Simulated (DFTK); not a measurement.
# LaMg (Pm-3m) in DFTK: reference runs

Reference runs on LaMg: the cell as given, and energy against volume gives the equilibrium volume and stiffness.

All numbers are computed with DFTK 0.8.2; they aren't measurements. Logs are shortened: lines on timing, memory, paths and dates and some standing lists are left out, and cuts for length are marked.

### Step 1. Starting point

The structure is cubic, space group Pm-3m (No. 221). Conventional cell: a = 3.965 Å, b = 3.965 Å, c = 3.965 Å, α = 90.00°, β = 90.00°, γ = 90.00°. Around La (site symmetry m-3m) lie 8 Mg at 3.43 Å. Mg (site symmetry m-3m) has 8 La at 3.43 Å as nearest neighbours.

### Step 2. Equation of state, PBE

File run.jl:

```julia
using DFTK
using PseudoPotentialData
using Unitful, UnitfulAtomic
using LinearAlgebra, Printf
include("save.jl")
disable_threading()

# lattice vectors are the columns
lattice = austrip(1u"Å") * [         3.965            0.0            0.0;
                      0.0          3.965            0.0;
                      0.0            0.0          3.965]
symbols   = [:La, :Mg]
positions = [[0.5, 0.5, 0.5],
             [0.0, 0.0, 0.0]]
pseudopotentials = PseudoFamily("dojo.nc.sr.pbe.v0_4_1.standard.upf")
elements = Dict(s => ElementPsp(s, pseudopotentials) for s in unique(symbols))
atoms    = [elements[s] for s in symbols]

build_model(lattice, positions; symmetries=true) =
    model_DFT(lattice, atoms, positions;
              functionals=PBE(),
              temperature=austrip(0.05u"eV"),
              smearing=Smearing.FermiDirac(),
              symmetries)
Ecut  = 55.0  # hartree
kgrid = [7, 7, 7]
tol   = 1e-6
to_GPa = ustrip(uconvert(u"GPa", 1u"hartree/bohr^3"))

results["points"] = []
for scale in [0.94, 0.96, 0.98, 1.0, 1.02, 1.04, 1.06]
    println("\n=== scale = ", scale)
    model = build_model(cbrt(scale) * lattice, positions)
    basis = PlaneWaveBasis(model; Ecut, kgrid)
    t0 = time()
    scfres = self_consistent_field(basis;
                                   tol,
                                   nbandsalg=AdaptiveBands(model; n_bands_converge=15))
    seconds = time() - t0
    @printf "SCF: %d iterations, %.1f s\n" scfres.n_iter seconds
    forces = compute_forces_cart(scfres)
    stress = compute_stresses_cart(scfres)
    @printf "V = %.5f Å^3  F = %.8f Ha  max force = %.5f eV/Å  p = %.4f GPa\n" ustrip(auconvert(u"Å^3", model.unit_cell_volume)) scfres.energies.total ustrip(auconvert(u"eV/Å", maximum(norm, forces))) (-tr(stress) / 3 * to_GPa)
    push!(results["points"], save_scf!(scfres; forces, stress, d=Dict{String,Any}("seconds" => seconds, "n_matvec" => get(scfres, :n_matvec, 0))))
end

# third-order Birch-Murnaghan fit in x = V^(-2/3)
V = [0.94, 0.96, 0.98, 1.0, 1.02, 1.04, 1.06] * abs(det(lattice))
E = [p["total"] for p in results["points"]]
x = V .^ (-2 / 3)
c = [x .^ 0 x x .^ 2 x .^ 3] \ E
Δ = c[3]^2 - 3c[2] * c[4]
if Δ > 0
    x0 = (-c[3] + sqrt(Δ)) / 3c[4]
    B0 = 4 / 9 * x0^(7 / 2) * (2c[3] + 6c[4] * x0)
    @printf "V0 = %.4f Å^3  B0 = %.2f GPa\n" ustrip(auconvert(u"Å^3", x0^(-3 / 2))) B0 * to_GPa
end
```

Potentials or basis: dojo.nc.sr.pbe.v0_4_1.standard.upf (PBE).

Command:

```sh
$ julia --threads=1 run.jl  # save.jl only writes the numbers to a file and isn't shown; printed stress counts tension as positive; times include loading and compiling
```

Log:

```text
=== scale = 0.94
n     Energy            log10(ΔE)   log10(Δρ)   Diag   Δtime
---   ---------------   ---------   ---------   ----   ------
  1   -94.49902379481                   -0.87   15.4    23.2s
  2   -94.50888148416       -2.01       -1.53    1.4    7.90s
  3   -94.50982431284       -3.03       -1.76   10.8    18.1s
  4   -94.50996489184       -3.85       -1.93    6.0    10.1s
  5   -94.51002599366       -4.21       -2.00    6.5    10.0s
  6   -94.51010282823       -4.11       -2.10    7.7    11.9s
  7   -94.51013690443       -4.47       -2.22    7.5    11.0s
  8   -94.51015025327       -4.87       -2.30    6.9    14.3s
  9   -94.51016713399       -4.77       -2.61    8.8    14.7s
 10   -94.51017152354       -5.36       -2.86    9.1    15.1s
[... 99 further cycles ...]
  9   -94.51074330453       -4.72       -2.39    8.6    13.6s
 10   -94.51075486363       -4.94       -2.61    9.1    15.5s
 11   -94.51076111045       -5.20       -3.08   11.3    18.5s
 12   -94.51076201985       -6.04       -3.44   12.2    16.9s
 13   -94.51076210274       -7.08       -4.08   11.4    15.8s
 14   -94.51076211271       -8.00       -4.69   12.7    18.2s
 15   -94.51076211322       -9.30       -4.80    6.2    13.9s
 16   -94.51076211338       -9.78       -5.35    9.8    14.7s
 17   -94.51076211340      -10.69       -5.57   12.3    20.9s
 18   -94.51076211341      -11.34       -6.12    3.2    8.50s
SCF: 18 iterations, 273.3 s
V = 66.07474 Å^3  F = -94.51076211 Ha  max force = 0.00000 eV/Å  p = -1.5961 GPa
V0 = 62.7861 Å^3  B0 = 34.08 GPa
```

It took 46 min on 1 thread of Intel Xeon Platinum 8375C at 2.90GHz (Ice Lake), shared host; peak memory 2.1 GiB.

Results:

```yaml
Equilibrium_volume: 31.39 Å³/atom
Bulk_modulus: 34 GPa
Pressure_derivative_of_the_bulk_modulus: 3.5
```

Energy against volume, from the lowest point:
```
volume (Å³/atom)  energy (meV/atom)
          29.297              16.31
          29.921               7.71
          30.544               2.37
          31.167               0.00
          31.791               0.35
          32.414               3.19
          33.037               8.31
```

### Step 3. Single point, PBE, 29.30 Å³/atom (volume scaled by 0.94)

run.jl is that of step 2.

Potentials or basis: dojo.nc.sr.pbe.v0_4_1.standard.upf (PBE).

Command:

```sh
$ julia --threads=1 run.jl  # one pass of the loop, scale = 0.94; save.jl only writes the numbers to a file and isn't shown; printed stress counts tension as positive; times include loading and compiling
```

It took 4.2 min on 1 thread of Intel Xeon Platinum 8375C at 2.90GHz (Ice Lake), shared host.

The run converged. Its results:

```yaml
Free_energy: -2571.7528 eV
Pressure: 2.6 GPa
Band_gap_on_the_k_mesh: none (metal or under the smearing width)
```

### Step 4. Single point, PBE, 29.92 Å³/atom (volume scaled by 0.96)

run.jl is that of step 3.

Command:

```sh
$ julia --threads=1 run.jl  # one pass of the loop, scale = 0.96; save.jl only writes the numbers to a file and isn't shown; printed stress counts tension as positive; times include loading and compiling
```

Wall time 4.6 min (1 thread of Intel Xeon Platinum 8375C at 2.90GHz (Ice Lake), shared host).

It converged, with:

- Free energy: -2571.7700 eV
- Pressure: 1.8 GPa
- Band gap on the k mesh: none (metal or under the smearing width)

### Step 5. Single point, PBE, 30.54 Å³/atom (volume scaled by 0.98)

run.jl is that of step 4.

Command:

```sh
$ julia --threads=1 run.jl  # one pass of the loop, scale = 0.98; save.jl only writes the numbers to a file and isn't shown; printed stress counts tension as positive; times include loading and compiling
```

Wall time 5.1 min (1 thread of Intel Xeon Platinum 8375C at 2.90GHz (Ice Lake), shared host).

Results (log left out):

```
Free energy            : -2571.7807 eV
Pressure               : 1.0 GPa
Band gap on the k mesh : none (metal or under the smearing width)
```

### Step 6. Single point, PBE, 31.17 Å³/atom

run.jl is that of step 5.

Potentials or basis: dojo.nc.sr.pbe.v0_4_1.standard.upf (PBE).

Command:

```sh
$ julia --threads=1 run.jl  # one pass of the loop, scale = 1.0; save.jl only writes the numbers to a file and isn't shown; printed stress counts tension as positive; times include loading and compiling
```

It took 4.6 min on 1 thread of Intel Xeon Platinum 8375C at 2.90GHz (Ice Lake), shared host.

Results (log left out):

* Free energy: -2571.7855 eV
* Pressure: 0.2 GPa
* Band gap on the k mesh: none (metal or under the smearing width)

### Step 7. Single point, PBE, 31.79 Å³/atom (volume scaled by 1.02)

run.jl is that of step 6.

Command:

```sh
$ julia --threads=1 run.jl  # one pass of the loop, scale = 1.02; save.jl only writes the numbers to a file and isn't shown; printed stress counts tension as positive; times include loading and compiling
```

It took 4.4 min on 1 thread of Intel Xeon Platinum 8375C at 2.90GHz (Ice Lake), shared host.

Results (log left out):

* Free energy: -2571.7848 eV
* Pressure: -0.4 GPa
* Band gap on the k mesh: none (metal or under the smearing width)

### Step 8. Single point, PBE, 32.41 Å³/atom (volume scaled by 1.04)

run.jl is that of step 7.

Command:

```sh
$ julia --threads=1 run.jl  # one pass of the loop, scale = 1.04; save.jl only writes the numbers to a file and isn't shown; printed stress counts tension as positive; times include loading and compiling
```

Run time: 5 min. Hardware: 1 thread of Intel Xeon Platinum 8375C at 2.90GHz (Ice Lake), shared host.

It converged, with:

| Property | Result |
| --- | --- |
| Free energy | -2571.7791 eV |
| Pressure | -1.0 GPa |
| Band gap on the k mesh | none (metal or under the smearing width) |

### Step 9. Single point, PBE, 33.04 Å³/atom (volume scaled by 1.06)

run.jl is that of step 8.

Potentials or basis: dojo.nc.sr.pbe.v0_4_1.standard.upf (PBE).

Command:

```sh
$ julia --threads=1 run.jl  # one pass of the loop, scale = 1.06; save.jl only writes the numbers to a file and isn't shown; printed stress counts tension as positive; times include loading and compiling
```

Wall time 4.6 min (1 thread of Intel Xeon Platinum 8375C at 2.90GHz (Ice Lake), shared host).

It converged, with:

```
Free energy            : -2571.7689 eV
Pressure               : -1.6 GPa
Band gap on the k mesh : none (metal or under the smearing width)
```

### Step 10. Single point, PBE

File run.jl:

```julia
using DFTK
using PseudoPotentialData
using Unitful, UnitfulAtomic
using LinearAlgebra, Printf
include("save.jl")
disable_threading()

# lattice vectors are the columns
lattice = austrip(1u"Å") * [         3.965            0.0            0.0;
                      0.0          3.965            0.0;
                      0.0            0.0          3.965]
symbols   = [:La, :Mg]
positions = [[0.5, 0.5, 0.5],
             [0.0, 0.0, 0.0]]
pseudopotentials = PseudoFamily("dojo.nc.sr.pbe.v0_4_1.standard.upf")
elements = Dict(s => ElementPsp(s, pseudopotentials) for s in unique(symbols))
atoms    = [elements[s] for s in symbols]

build_model(lattice, positions; symmetries=true) =
    model_DFT(lattice, atoms, positions;
              functionals=PBE(),
              temperature=austrip(0.05u"eV"),
              smearing=Smearing.FermiDirac(),
              symmetries)
Ecut  = 55.0  # hartree
kgrid = [7, 7, 7]
tol   = 1e-6
to_GPa = ustrip(uconvert(u"GPa", 1u"hartree/bohr^3"))

model = build_model(lattice, positions)
basis = PlaneWaveBasis(model; Ecut, kgrid)
display(basis)
scfres = self_consistent_field(basis;
                               tol,
                               nbandsalg=AdaptiveBands(model; n_bands_converge=15))
display(scfres.energies)
@printf "Fermi level: %.6f eV\n" ustrip(auconvert(u"eV", something(scfres.εF, NaN)))
forces = compute_forces_cart(scfres)
println("Forces (eV/Å)")
for (s, f) in zip(symbols, forces)
    @printf "%-3s %12.6f %12.6f %12.6f\n" s ustrip.(auconvert.(u"eV/Å", f))...
end
stress = compute_stresses_cart(scfres)
println("Stress (GPa)")
display(round.(stress * to_GPa; digits=4))
println("Levels at the first k-point (eV): ", round.(ustrip.(auconvert.(u"eV", scfres.eigenvalues[1][1:scfres.n_bands_converge])); digits=4))
save_scf!(scfres; forces, stress)
```

Potentials or basis: dojo.nc.sr.pbe.v0_4_1.standard.upf (PBE).

Command:

```sh
$ julia --threads=1 run.jl  # save.jl only writes the numbers to a file and isn't shown; printed stress counts tension as positive; times include loading and compiling
```

Log:

```text
PlaneWaveBasis discretization:

    Ecut                 : 55.0 Ha
    fft_size             : (54, 54, 54), 157464 total points
    kgrid                : MonkhorstPack([7, 7, 7])
    num.   red. kpoints  : 343
    num. irred. kpoints  : 20

    Discretized Model(gga_x_pbe+gga_c_pbe, 3D):
        lattice (in Bohr)    : [7.49276   , 0         , 0         ]
                               [0         , 7.49276   , 0         ]
                               [0         , 0         , 7.49276   ]
        unit cell volume     : 420.66 Bohr³

        atoms                : LaMg
        pseudopot. family    : PseudoFamily("dojo.nc.sr.pbe.v0_4_1.standard.upf")

        num. electrons       : 21
        spin polarization    : none
        temperature          : 0.0018375 Ha
        smearing             : DFTK.Smearing.FermiDirac()

        terms                : Kinetic()
                               AtomicLocal()
                               AtomicNonlocal()
                               Ewald(nothing)
                               PspCorrection()
                               Hartree()
                               Xc(gga_x_pbe, gga_c_pbe)
                               Entropy()
n     Energy            log10(ΔE)   log10(Δρ)   Diag   Δtime
---   ---------------   ---------   ---------   ----   ------
  1   -94.50034187907                   -0.87   15.7    11.7s
  2   -94.51013316148       -2.01       -1.53    1.6    4.59s
  3   -94.51095591080       -3.08       -1.74   11.3    8.95s
  4   -94.51111999548       -3.78       -1.90    6.2    5.89s
  5   -94.51119397912       -4.13       -1.97    7.4    6.08s
  6   -94.51128537774       -4.04       -2.06    7.3    6.54s
  7   -94.51132815531       -4.37       -2.17    8.2    6.35s
[... 8 lines left out ...]
 16   -94.51137287576      -11.03       -5.79    9.4    8.26s
 17   -94.51137287576      -12.01       -6.05   11.2    8.20s
Energy breakdown (in Ha):
    Kinetic             42.3178835
    AtomicLocal         -81.0304278
    AtomicNonlocal      -14.3172309
    Ewald               -53.6163055
    PspCorrection       1.9501874
    Hartree             26.4505068
    Xc                  -16.2650531
    Entropy             -0.0009332

    total               -94.511372875758
Fermi level: 5.980972 eV
Forces (eV/Å)
La      0.000000     0.000000     0.000000
Mg      0.000000     0.000000     0.000000
Stress (GPa)
3×3 StaticArraysCore.SMatrix{3, 3, Float64, 9} with indices SOneTo(3)×SOneTo(3):
 -0.2439  -0.0     -0.0
 -0.0     -0.2439  -0.0
 -0.0     -0.0     -0.2439
Levels at the first k-point (eV): [-69.5026, -36.2838, -36.2838, -36.2838, -26.9269, -10.3965, -10.3965, -10.3965, 1.2274, 5.4634, 5.4634, 7.6171, 7.6171, 7.6171, 7.6812]
```

It took 3.1 min on 1 thread of Intel Xeon 6975P-C (Granite Rapids), shared host; peak memory 2 GiB.

Results:

```
Free energy            : -2571.7855 eV
Pressure               : 0.2 GPa
Band gap on the k mesh : none (metal or under the smearing width)
```

Levels at points of the mesh, in eV from the Fermi level:
```csv
k point,band 7,band 8,band 9,band 10,band 11,band 12,band 13,band 14,band 15
"(0.00, 0.00, 0.00)",-16.38,-16.38,-4.75,-0.52,-0.52,1.64,1.64,1.64,1.70
```
